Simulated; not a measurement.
# Polymorphs of BeI2

All numbers below come from an electronic-structure code, DFT PBE, scalar-relativistic, plane waves, PAW. Settings: cutoff 420 eV, Γ-centred meshes no coarser than 0.19 Å⁻¹ for metals and 0.3 Å⁻¹ for insulators (2π included), Gaussian smearing.

Temperature and zero-point effects are left out. The comparison covers the computed candidates alone. The k mesh leaves about 4 meV/atom of noise in metals. No dispersion correction is applied, so the spacing between layers, chains or molecules is poorly fixed, and with it the volume and density (BeI2 Ibam, BeI2 P4_2/nmc, BeI2 I4_1/amd). Spin–orbit coupling is left out. No run is spin-polarised.

| # | started from | space group | atoms | V (Å³/atom) | ΔE (meV/atom) | gap on mesh (eV) |
| --- | --- | --- | --- | --- | --- | --- |
| 1 | database cell | Ibam (No. 72) | 6 | 45.5 | 0 | 4.23 |
| 2 | sites of a reported ZnCl2 cell | P4_2/nmc (No. 137) | 6 | 37.1 | 49 | 3.14 |
| 3 | anatase type, changed | I4_1/amd (No. 141) | 6 | 55.4 | 268 | 4.24 |
| 4 | fluorite type | Fm-3m (No. 225) | 3 | 30.9 | 1149 | 0.00 |

The lowest structure: Space group Ibam (No. 72), orthorhombic, a = 7.021 Å, b = 12.693 Å, c = 6.127 Å. Around Be lie 4 I at 2.43 Å and 2 Be at 3.06 Å; around I lie 2 Be at 2.43 Å. Its energy against the elements is -0.568 eV/atom. Energies over the elements count from the lowest elemental structures computed at the same level, with no empirical corrections.

```cif
data_structure
_symmetry_space_group_name_H-M 'Ibam'
_symmetry_Int_Tables_number 72
_cell_length_a 7.0211
_cell_length_b 12.6928
_cell_length_c 6.1271
_cell_angle_alpha 90.000
_cell_angle_beta 90.000
_cell_angle_gamma 90.000
_cell_volume 546.04
loop_
_atom_site_label
_atom_site_type_symbol
_atom_site_symmetry_multiplicity
_atom_site_Wyckoff_symbol
_atom_site_fract_x
_atom_site_fract_y
_atom_site_fract_z
_atom_site_occupancy
Be1 Be 4 a 0.00000 0.00000 0.25000 1
I1 I 8 j 0.68990 0.60476 0.50000 1
```

The second: Space group P4_2/nmc (No. 137), tetragonal, a = 3.941 Å, c = 14.337 Å. Be has 4 I at 2.45 Å; I has 2 Be at 2.45 Å.

Time and hardware: 9 of the runs behind this (inputs of 2 to 6 atoms) took 4 to 93 s of wall time each (median 19 s), on 1 to 4 threads of Arm Neoverse V2 or Intel Xeon Platinum 8375C (Ice Lake), where recorded. Launch command of the longest: `dft run input.yaml --threads 1 --pin off --max-ram 2560MiB --backend cpu --events-out ev --progress --plain --runs-dir out`. Some hosts were shared, and the program was a development build.
